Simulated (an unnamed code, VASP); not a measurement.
**Two plane-wave programs on CuO (Tenorite)**

Contents of INCAR:

```
SYSTEM = CuO
  ALGO = Normal
  EDIFF = 1E-7
  ENCUT = 520
  GGA = PS
  ISIF = 2
  ISMEAR = -1
  LASPH = .TRUE.
  LCHARG = .FALSE.
  LREAL = .FALSE.
  LWAVE = .FALSE.
  NBANDS = 25
  NELM = 60
  PREC = Accurate
  SIGMA = 0.05
```

KPOINTS

```
k-points
0
G
  10 10 5
  0 0 0
```

Contents of POSCAR:

```
CuO
1.0
    2.3418500000     -1.7113000000      0.0000000000
    2.3418500000      1.7113000000      0.0000000000
   -0.8500274268      0.0000000000      5.0578693947
Cu O
2 2
Direct
    0.5063060000     -0.0089130000      0.5000460000
   -0.0030500000      0.5118650000      0.0077660000
    0.4125810000      0.5821750000      0.7543040000
    0.5793590000      0.4093460000      0.2516240000
```

Contents of input.yaml:

```yaml
crystal:
  lattice:
    - [2.34185, -1.7113, 0.0]
    - [2.34185, 1.7113, 0.0]
    - [-0.8500274268, 0.0, 5.0578693947]
  atoms:
    - { symbol: Cu, position: [0.506306, -0.008913, 0.500046] }
    - { symbol: Cu, position: [-0.00305, 0.511865, 0.007766] }
    - { symbol: O, position: [0.412581, 0.582175, 0.754304] }
    - { symbol: O, position: [0.579359, 0.409346, 0.251624] }
hamiltonian:
  xc: pbesol
  pseudopotentials: { kind: paw }
kpoints:
  mp_grid: { grid: [10, 10, 5] }
scf:
  occupations: { method: fermi_dirac, width: 0.05 }
output:
  forces: true
  stress: true
  eigenvalues: true
  write_density: true
  write_potential: true
  elf: true
  volumetric_format: npy
```

Change from the starting cell: atoms moved at random, drawn with an rms of 0.05 Å.

Alike in both runs: task single point; functional PBEsol; k mesh 10 × 10 × 5; occupations fermi-dirac, width 0.05 eV; no spin polarisation.

```csv
,VASP,unnamed code
version,VASP 6.6.1,unnamed code
potentials or method,"VASP PAW PBE potentials, release 64 (Cu, O)",unnamed-code PAW
plane-wave cutoff (eV),520,420
valence electrons in the cell,34,50
```

|  | VASP | unnamed code | unnamed code less VASP |
| --- | --- | --- | --- |
| gap on the k mesh at the Fermi level (eV) | none | none | - |
| pressure (GPa) | -2.3 | -2.9 | -0.65 |
| largest component of the traceless stress (GPa) | 2.05 | 2.42 | +0.370 |
| rms of the force components (eV/Å) | 0.230 | 0.238 | +0.0085 |

Atom by atom the forces differ by 0.017 eV/Å (rms over components). A gap of «none» marks a metal or a gap that the smearing closes. The two sets of potentials don't hold the same shells in valence.

Caveats: the run has no spin polarisation; semilocal functionals often make such compounds metallic where correlation or magnetic order opens a gap, which also shifts bond lengths; the PAW data sets were made with another functional, which shifts forces and pressure a little (VASP); the pressure holds a Pulay correction of +0.8 GPa for the finite cutoff (unnamed code); the PAW data sets come from PBE, with cores solved anew for the run's functional, which leaves a small shift of forces and pressure (unnamed code).

Run times:

|  | VASP | unnamed code |
| --- | --- | --- |
| wall time | not given | 30 s |
| run on | 1 core | 1 thread |
| processor | AMD EPYC 9R45 (Zen 5) | Intel Xeon at 2.3 GHz |
| launch command | `mpirun -np 1 vasp_std > vasp.out` | `dft run input.yaml --threads 1 --pin off --max-ram 3584MiB --backend cpu --events-out ev --progress --plain --runs-dir out` |

Each run was timed once on a shared host, so it is rough. A time includes anything else that the run computed. The unnamed code was a development build.
